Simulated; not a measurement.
## TiCo3: the effect of functional

Crystal: TiCo3.

```xyz
4
Lattice="3.5946 0.0000 0.0000 0.0000 3.5946 0.0000 0.0000 0.0000 3.5946" Properties=species:S:1:pos:R:3 pbc="T T T"
Co    1.7973    1.7973    0.0000
Co    1.7973    0.0000    1.7973
Co    0.0000    1.7973    1.7973
Ti    0.0000    0.0000    0.0000
```

The cell isn't the ideal one: volume scaled by 1.02.

Alike in all runs:

| Property | Result |
| --- | --- |
| Program | unnamed code |
| Task | single point |
| Potentials or basis | all-electron LAPW, scalar-relativistic |
| Basis error allowed | 0.002 eV/atom |
| k mesh | 8 × 8 × 8 |
| Occupations | fermi-dirac, width 0.05 eV |
| Spin | collinear spin, ferromagnetic start |
| Starting moments | [2.0, 2.0, 2.0, 1.0] μB |

One run gave: pressure -18.8 GPa; moment 0.80 μB. Which functional did it use?
A. LDA
B. PBEsol
C. r2SCAN

A.

```tsv
functional	cutoff	pressure (GPa)	moment (μB)
LDA	272 eV (chosen from the basis error)	-18.8	0.80
PBEsol	271 eV (chosen from the basis error)	-7.5	2.60
r2SCAN	271 eV (chosen from the basis error)	-0.7	2.89
```

Caveats: the starting moments weren't kept.

Wall time of the runs with 4 atoms in the input: PBEsol single point, 24 s; LDA single point, 34 s; r2SCAN single point, 58 s. They ran on 4 threads of Intel Xeon Platinum 8375C (Ice Lake). The times give a sense of scale, and aren't a controlled comparison. The hosts were shared with other jobs. The program was a development build.
